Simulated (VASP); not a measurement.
Runs of VASP 6.6.1 on GaSe. The cell holds a slab with vacuum, 4 atoms: a = 3.772 Å, b = 3.772 Å, c = 22.745 Å, α = 90.00°, β = 90.00°, γ = 120.00°. 

```tsv
task	level	cell	k mesh	cutoff (eV)	grid for exact exchange (PRECFOCK)	dipole correction	screening parameter	exchange at q = 0	gap on the mesh (eV)	largest force (eV/Å)
band structure	HSE06	P-6m2, 70.06 Å³/atom	6 × 6 × 1	520	Fast	yes	0.2 1/A	-	2.98	0.30
relaxation of cell and atoms	PBE+D3(BJ)	relaxed	9 × 9 × 1	600	-	-	-	-	(b)	-
band structure	PBE+D3(BJ)	P-6m2, 70.06 Å³/atom	6 × 6 × 1	520	-	yes	-	-	2.05	(a)
band structure	PBE0	P-6m2, 70.06 Å³/atom	6 × 6 × 1	520	Fast	yes	-	truncated	3.64	0.30
```

Alike in all rows: potentials or basis VASP PAW PBE potentials, release 64 (Se, Ga_d); no spin polarisation; smearing gaussian 0.03 eV.

Task: Estimate the missing entries.

Result: (a) 0.01; (b) 2.04.

Caveats: the PAW data sets were made with another functional, which shifts forces and pressure a little (some runs).

A k mesh can miss the band edges, and the runs leave out spin-orbit coupling on Ga, Se.

Wall times with 4 atoms in the input: PBE+D3(BJ) band structure, 55 s; PBE+D3(BJ) cell relaxation, 1.7 min; PBE0 band structure, 24 min; HSE06 band structure, 31 min. They ran on 2 MPI ranks of Intel Xeon Platinum 8375C (Ice Lake). This isn't a like-for-like benchmark. The hosts were shared, so the times are rough.
